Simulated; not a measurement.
Varying the input for AgCl

All trials start from this input:

```yaml
crystal:
  lattice:
    - [3.433973, 0.0, 0.0]
    - [0.0, 3.433973, 0.0]
    - [0.0, 0.0, 3.433973]
  atoms:
    - { symbol: Ag, position: [0.0, 0.0, 0.0] }
    - { symbol: Cl, position: [0.5, 0.5, 0.5] }
basis:
  ecutwfc: 420
kpoints:
  mp_grid: { grid: [8, 8, 8] }
hamiltonian:
  xc: pbe
scf:
  occupations: { method: gaussian, width: 0.1 }
output:
  forces: true
  stress: true
  eigenvalues: true
```

Command:

```bash
dft run input.yaml --threads 1 --pin off --max-ram 1331MiB --backend cpu --events-out ev --progress --plain --runs-dir out
```

The run converges in 6 SCF iterations on 35 irreducible k-points: pressure -0.12 GPa, gap on the sampled k-points 0.57 eV.

The inputs are trials, many of them unsound on purpose. Their numbers show the effect of the settings and aren't properties of the material. Each trial's input is given as a difference from the reference's; energies are extrapolated to zero smearing where there is one, and pressure is positive in compression. Charged cells sit in a uniform background, and their pressures hang on that convention.

Trial 1:

```diff
 crystal:
   lattice:
-    - [3.433973, 0.0, 0.0]
-    - [0.0, 3.433973, 0.0]
-    - [0.0, 0.0, 3.433973]
+    - [3.4531848139, -0.0094920797, -0.0117905796]
+    - [-0.0094920797, 3.4105420314, -0.0047933018]
+    - [-0.0117905796, -0.0047933018, 3.3996091865]
+  symmetry: { tolerance: 0.01 }
 basis:
-  ecutwfc: 420
+  ecutwfc: high
 kpoints:
-  mp_grid: { grid: [8, 8, 8] }
+  mp_grid: { kspacing: 1.0 }
 hamiltonian:
+  hubbard:
+    sites: [{ species: Ag, l: d, u_eff: 4.5 }]
+    projectors: ortho-atomic
 scf:
-  occupations: { method: gaussian, width: 0.1 }
+  occupations: { method: gaussian }
+  mixing: { ndim: 6 }
+  initial_density: { chi_scale: 0, normalization: atom }
+  max_iter: 98
```

The program refuses the input:

```text
Error: YAML parse error: error: line 11 column 12: expected `<number> [<unit>]`, got `high`
```

Next try, with these keys changed back:

```diff
 basis:
-  ecutwfc: high
+  ecutwfc: 420
```

The run converges in 7 SCF iterations on 6 irreducible k-points: pressure 8.76 GPa, gap on the sampled k-points 0.69 eV. Under a U the state reached may not be the lowest.

Trial 2 (volume scaled):

```diff
 crystal:
   lattice:
-    - [3.433973, 0.0, 0.0]
-    - [0.0, 3.433973, 0.0]
-    - [0.0, 0.0, 3.433973]
+    - [3.3019016236, 0.0, 0.0]
+    - [0.0, 3.3019016236, 0.0]
+    - [0.0, 0.0, 3.3019016236]
 basis:
+  ecutrho_ratio: 12
 kpoints:
-  mp_grid: { grid: [8, 8, 8] }
+  mp_grid: { grid: [6, 6, 6], shift: [0.25, 0.25, 0.25] }
 hamiltonian:
+  dispersion: d3bj
 scf:
-  occupations: { method: gaussian, width: 0.1 }
+  occupations: { method: tetrahedron_uncorrected }
+  max_iter: 60
```

The run converges in 6 SCF iterations on 56 irreducible k-points: pressure 3.97 GPa, gap on the sampled k-points 1.00 eV. It warns that the printed bands weren't solved further after the SCF; that the mesh lowers the symmetry.

Trial 3:

```diff
 crystal:
+  cell: [4, 4, 4]
 basis:
-  ecutwfc: 420
+  ecutwfc: "44 Ry"
 hamiltonian:
-  xc: pbe
+  xc: hse
+  dispersion: d3bj
 scf:
+  eigensolver: { kind: davidson, full_accuracy: true }
+  max_iter: 91
```

The program refuses the input:

```text
Error: YAML parse error: error: line 9 column 3: unknown field `cell`, expected one of checkpoint, saddle_side, structure_sha256, lattice, periodic, space_group, setting, atoms, reduce_to_primitive, conventional_axes, supercell, defects, symmetry, host
```

Next try, without the unknown key:

```diff
 crystal:
-  cell: [4, 4, 4]
```

The program refuses the input:

```text
Error: YAML parse error: error: line 14 column 7: hamiltonian.xc: unknown variant `hse`, expected one of `lda`, `lda-pw`, `pw92`, `pbe`, `pbesol`, `rpbe`, `revpbe`, `blyp`, `pbe0`, `revpbe0`, `b3lyp`, `b3lyp5`, `hse06`, `wpbeh`, `hiss`, `lc_wpbe`, `cam_b3lyp`, `hf`, `r2scan` …
```

Next try, with these keys changed back:

```diff
 hamiltonian:
-  xc: hse
+  xc: pbe
```

The run converges in 6 SCF iterations on 35 irreducible k-points: pressure -2.81 GPa, gap on the sampled k-points 0.57 eV.

Trial 4 (strained):

```diff
 crystal:
   lattice:
-    - [3.433973, 0.0, 0.0]
-    - [0.0, 3.433973, 0.0]
-    - [0.0, 0.0, 3.433973]
+    - [3.4595471076, 0.0092247845, 0.049263919]
+    - [0.0092247845, 3.4156337596, -0.0329887549]
+    - [0.049263919, -0.0329887549, 3.4098068505]
-basis:
-  ecutwfc: 420
+basis: {}
```

The run converges in 6 SCF iterations on 260 irreducible k-points: energy 0.52 meV per atom below the reference, pressure 0.16 GPa, gap on the sampled k-points 0.50 eV.

Trial 5:

```diff
 kpoints:
-  mp_grid: { grid: [8, 8, 8] }
+  mp_grid: { grid: [1, 1, 1] }
 scf:
+  convergence: { dr2_threshold: "1e-3 eV" }
+relax:
+  adjacent_minimum: "off"
+  f_tol: 0.08
+  max_steps: 10
```

The relaxation ends after 1 step and 6 SCF iterations, 0.00 meV per atom in free energy under its start, at 20.25 Å³/atom: energy 1.64 eV per atom above the reference, pressure 3.60 GPa, gap on the sampled k-points 1.23 eV. It warns that the SCF threshold is loose for the forces; that the SCF threshold is loose for the stress.

Trial 6 (volume scaled):

```diff
 crystal:
   lattice:
-    - [3.433973, 0.0, 0.0]
-    - [0.0, 3.433973, 0.0]
-    - [0.0, 0.0, 3.433973]
+    - [3.7381791678, 0.0, 0.0]
+    - [0.0, 3.7381791678, 0.0]
+    - [0.0, 0.0, 3.7381791678]
+total_charge: -0.1
 basis:
+  ecutrho_ratio: 8
```

The run converges in 7 SCF iterations on 35 irreducible k-points: pressure -5.60 GPa (with the neutralising background of the charged cell), no gap.